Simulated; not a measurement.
Cd2SeS:

```
Cd Se S
1.0
     4.29765    0.00000    0.00000
    -2.14883    3.72188    0.00000
     0.00000    0.00000    7.00787
Cd Se S
2 1 1
Cartesian
  0.0000 2.4813 0.0676
  0.0000 0.0000 3.4354
  0.0000 2.4813 4.3851
  0.0000 0.0000 0.8576
```

The cell comes from a database or a generator and needn't be the stable form of this composition.

Base run:

```yaml
Program: an electronic-structure code
Functional: LDA
Potentials_or_basis: built-in PAW
Cutoff: "420 eV (not typed: the program's choice for these potentials)"
k_mesh: 7 × 7 × 4
Occupations: fermi-dirac, width 0.05 eV
Spin: no spin polarisation
```

Its results: band gap on the k mesh 0.41 eV, direct; pressure -4.8 GPa; largest force 0.023 eV/Å.

Problem. The run is repeated on the same cell with these changes: functional from LDA to r2SCAN; cutoff from 420 eV (not typed: the program's choice for these potentials) to 500 eV (not typed: the program's choice for these potentials). What comes out?

Solution. Band gap on the k mesh 1.15 eV, direct; pressure -1.7 GPa; largest force 0.025 eV/Å.

r2SCAN gives the wider gap, since meta-GGAs in the generalised Kohn-Sham scheme recover part of the derivative discontinuity.

Caveats: the PAW data sets come from PBE, with cores solved anew for the run's functional, which leaves a small shift of forces and pressure.

Wall-clock times with 4 atoms in the input: LDA band structure, 31 s on one thread of Intel Xeon at 2.3 GHz; r2SCAN band structure, 45 s on 2 threads of Arm Neoverse V2. The times give a sense of scale, and aren't a controlled comparison. The hosts were shared with other jobs. The program was a development build.
